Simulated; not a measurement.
Al2Ru: one atom moved along a line

These are results of an electronic-structure code, DFT PBEsol, scalar-relativistic, plane waves, PAW, not measurements. Cutoff 420 eV, Γ-centred 12×12×12 k-points, Gaussian smearing of 0.15 eV. No spin polarisation. Energies are free energies at this smearing, counted from the undisturbed cell; pressure is positive in compression.

Reference structure (relaxed at this level; it needn't be the usual structure):

```
Al Ru
1.0
     3.12136   -3.12136    0.00000
     1.56068   -1.56068   -4.21155
     6.24272    3.12136    0.00000
Al Ru
6 3
Direct
  0.65908 0.68185 0.00000
  0.99241 0.68185 0.33333
  0.32574 0.68185 0.66667
  0.34092 0.31815 0.00000
  0.67426 0.31815 0.33333
  0.00759 0.31815 0.66667
  0.00000 0.00000 0.00000
  0.33333 0.00000 0.33333
  0.66667 0.00000 0.66667
```

Atom 1 (Al) is moved by x along the Cartesian unit vector (-0.604, 0.604, -0.519); the cell and all other atoms stay fixed. The cell is metallic on the mesh throughout.

| x (Å) | ΔE (meV/cell) | force along x on the moved atoms (eV/Å) | pressure (GPa) |
| --- | --- | --- | --- |
| -0.2000 | 181.2 | 1.83 | 0.2 |
| -0.1200 | 65.1 | 1.08 | 0.0 |
| 0.0000 | 0.0 | 0.00 | 0.0 |
| 0.1600 | 122.6 | -1.58 | 0.8 |

Timing: 4 of the runs behind this (PBEsol single point; inputs of 9 atoms) needed 28 s to 3.5 min of wall time each, on 1 to 2 threads of Intel Xeon Platinum 8375C (Ice Lake) or Intel Xeon Platinum 8488C (Sapphire Rapids). The hosts were shared, and the program was a development build.
